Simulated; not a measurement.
Method: DFT PBE, scalar-relativistic, plane waves, PAW. Settings: cutoff 420 eV, Γ-centred meshes no coarser than 0.19 Å⁻¹ for metals and 0.3 Å⁻¹ for insulators (2π included), Gaussian smearing.

These are static lattice energies at zero pressure. Only the structures computed here compete, so a lower one can exist. For metals, differences of a few meV/atom aren't resolved. Magnetic atoms first started from parallel or listed moments, and other orders weren't tried. The functional can misorder magnetic and non-magnetic phases.

8 distinct structures were compared, and only named types are asked about.

Problem. Which is lower for Co₃N, the anti-BiF3 (D0_3) or the anti-ReO3 structure, and by how much?

Solution. The anti-ReO3 structure, by 596 meV/atom. It takes 12.4 Å³/atom against 10.0.

Problem. Which is lower for Co₃N, the Li3N or the anti-ReO3 structure, and by how much?

Solution. The anti-ReO3 structure, by 287 meV/atom. It takes 12.4 Å³/atom against 11.3.

Problem. Which is lower for Co₃N, the TiAl3 (D0_22) or the Li3N structure, and by how much?

Solution. The Li3N structure, by 274 meV/atom. It takes 11.3 Å³/atom against 10.1.

Wall time of the runs, where recorded: PBE relaxation (2 atoms), 25 s on one thread; PBE cell relaxation (9 runs, 2 to 8 atoms), 31 s to 23 min each on 1 to 4 threads. They ran on various AMD EPYC and Arm Neoverse processors (where recorded). This isn't a like-for-like benchmark. Some hosts were shared, and the program was a development build.
